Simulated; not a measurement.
## SnS$_{2}$: from supercell energies to defect levels (Mn on the Sn site)

All numbers below come from DFT PBE+D3(BJ), scalar-relativistic, plane waves, PAW. (420 eV cutoff, 2×2×2 k-mesh, Gaussian smearing of 0.01 eV, collinear spin)

Host crystal, relaxed:

```xyz
6
Lattice="3.6685 0.0000 0.0000 -1.8343 3.1770 0.0000 0.0000 0.0000 11.6527" Properties=species:S:1:pos:R:3 pbc="T T T"
Sn    0.0000    2.1180    7.2839
Sn    1.8343    1.0590    1.4575
S     1.8343    1.0590    8.7614
S     0.0000    2.1180    2.9351
S     0.0000    0.0000   -0.0228
S     0.0000    0.0000    5.8035
```

The Mn on the Sn site was set at (0.333, 0.667, 0.625) of the host cell, in a supercell of 42 sites (951 Å³), relaxed at fixed cell in each charge q. The host's Kohn–Sham gap is 1.07 eV and its static dielectric constant 15.0 (mean). For each charge: the supercell's free energy over the neutral one with q electrons exchanged at the valence band top, F(q) − F(0) + qE_v; the image-charge term; and the term that aligns the potential far from the defect with the host's.

```
 q F(q) − F(0) + qE_v (eV) image charge (eV) alignment (eV)
+1                    0.044              0.118          -0.258
 0                    0.000              0.000           0.000
-1                    0.762              0.118           0.140
```

Q: Add the terms and find the levels between neighbouring charges, ε(q/q′) = [A(q′) − A(q)]/(q − q′), with and without the two corrections.

A: A(q): -0.096 eV for +1, 0.000 eV for 0, 1.020 eV for -1.
```csv
level,corrected (eV over E_v),uncorrected (eV)
(+1/0),0.10,-0.04
(0/-1),1.02,0.76
```

As a check, a point charge in a simple cubic cell of this volume has q²αe²/(2εL) = 0.138 q² eV (e² = 14.40 eV Å, α = 2.837, L = 9.83 Å); the shape of the real cell and the anisotropy of ε can change it somewhat. The term grows as q², so it pushes donor levels down and acceptor levels up.

Q: Which of these charges is lowest with the Fermi level at the valence band top, at mid-gap and at the conduction band bottom?

A: The line A(q) + qE_F that lies lowest gives the charge: +1 at E_F = 0.00 eV, 0 at E_F = 0.54 eV, -1 at E_F = 1.07 eV. In charge -1 the cell has partly filled levels, from a carrier spread over the host's bands, a defect level that the small cell broadens into a band, or a degenerate defect level that the symmetric start can't split, so the levels beside it are doubtful. Charges beyond those computed could lie lower near the band edges.

Cost: 4 runs of about 37 core-minutes in all, on Arm Neoverse V2 (shared hosts).